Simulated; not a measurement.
## CaAlSiH: distorted cells

Level of theory: DFT PBE, scalar-relativistic, plane waves, PAW.

Cutoff 420 eV; k points 12×12×8 on the computed 4-atom cell (Γ-centred); Gaussian smearing, width 0.05 eV; no spin polarisation.

Reference cell:

```
CELL_PARAMETERS angstrom
4.14328 0.00000 0.00000
-2.07164 3.58819 0.00000
0.00000 0.00000 4.69823
ATOMIC_POSITIONS crystal
Ca 0.00000 0.00000 0.99992
Al 0.66667 0.33333 0.45711
Si 0.33333 0.66667 0.56589
H 0.66667 0.33333 0.08378
```

Each variant moves atoms of this cell by the vectors given, if any (Å), and then applies a symmetric strain (tensor components, Cartesian axes). The reference cell isn't relaxed at this level. Energies are per atom at zero smearing, counted from the lowest variant. Pressure is positive in compression.

1. no strain; moves: H4 (0.000, 0.150, 0.000)
2. strain (xx yy zz yz xz xy, %) -0.30 -0.30 -6.30 0.00 0.00 0.00; moves: Ca1 (0.000, 0.000, 0.088); Al2 (0.000, 0.000, -0.313); Si3 (0.000, 0.000, 0.357); H4 (0.000, 0.000, -0.132)
3. strain (xx yy zz yz xz xy, %) 4.37 4.37 2.87 0.00 0.00 0.00; moves: Al2 (0.000, 0.000, 0.118); Si3 (0.000, 0.000, -0.157); H4 (0.000, 0.000, 0.039)
4. strain (xx yy zz yz xz xy, %) -2.58 -2.58 -1.08 0.00 0.00 0.00; moves: Ca1 (0.000, 0.000, 0.022); Al2 (0.000, 0.000, -0.124); Si3 (0.000, 0.000, 0.148); H4 (0.000, 0.000, -0.047)
5. strain (xx yy zz yz xz xy, %) 1.09 8.02 2.44 -0.13 -0.23 -6.00; moves: Ca1 (0.068, 0.039, -0.012); Al2 (-0.067, -0.039, 0.040); Si3 (-0.006, -0.003, -0.020); H4 (0.005, 0.003, -0.008)
6. strain (xx yy zz yz xz xy, %) 1.88 1.14 2.06 0.20 2.00 -0.03; moves: Ca1 (-0.008, 0.013, -0.009); Al2 (0.007, 0.026, 0.007); Si3 (0.001, 0.005, 0.016); H4 (0.001, -0.045, -0.014)

(1) Order the variants by energy, lowest first.

(2) Order them by pressure, highest first.

Results:

(1) 1 (0.0 meV/atom), 6 (7.6 meV/atom), 4 (38.7 meV/atom), 3 (56.4 meV/atom), 5 (97.4 meV/atom), 2 (267.2 meV/atom).

(2) 2 (5.50 GPa), 4 (4.46 GPa), 1 (0.06 GPa), 6 (-2.87 GPa), 5 (-5.24 GPa), 3 (-6.02 GPa).

Run times: 6 timed runs behind this (PBE single point; inputs of 4 atoms) took 11 to 64 s of wall time each (median 22 s), on one thread (processor not recorded). The program was a development build.
